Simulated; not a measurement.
**Cs₂PdC₂**

```yaml
crystal:
  lattice:
    - [5.62360, 0.00000, 0.00000]
    - [-2.81180, 4.87018, 0.00000]
    - [0.00000, 0.00000, 5.29760]
  atoms:
    - { symbol: Cs, position: [0.33333, 0.66667, 0.27360] }
    - { symbol: Cs, position: [0.66667, 0.33333, 0.72640] }
    - { symbol: Pd, position: [0.00000, 0.00000, 0.00000] }
    - { symbol: C, position: [0.00000, 0.00000, 0.38110] }
    - { symbol: C, position: [0.00000, 0.00000, 0.61890] }
```

Atoms are numbered in the order listed.

The cell is COD entry 1526416, as deposited and not checked against the literature; nothing was relaxed.

Spin–orbit coupling is left out, though it moves levels of the heavy atoms by tenths of an eV or more.

Theory: DFT, PBE, all-electron LAPW, scalar-relativistic.

Numerical set-up: a Γ-centred 6×6×5 k mesh, Fermi–Dirac smearing of 0.08 eV, basis error target 0.5 meV/atom, no spin polarisation.

```
Pressure at this cell                                                                                                  : 11.2 kbar
Löwdin charges (with 0.45 e of the cell spilling out of the atomic basis, so their sizes and signs hang on that basis) : Cs1 0.68, Pd3 0.59, C4 -0.75 e
Band gap                                                                                                               : 1.76 eV, indirect from L (0.5, 0, 0.5) to A (0, 0, 0.5)
Smallest direct gap on the path                                                                                        : 1.84 eV
Volume per atom                                                                                                        : 29.02 Å³
```

Q: Stress xx, yy, zz (compression positive): what does the calculation give?

A: 1.05, 1.05, 1.26 GPa.

Q: Largest force: what does the calculation give?

A: 0.731 eV/Å on C4.

Cost: the run behind this (5 atoms in its input) took 9.8 min on 2 threads of Arm Neoverse V1. The command was `dft run input.yaml --threads 2 --pin off --max-ram 6144MiB --backend cpu --events-out ev --progress --plain --runs-dir out`. The host was shared with other jobs. The program was a development build.
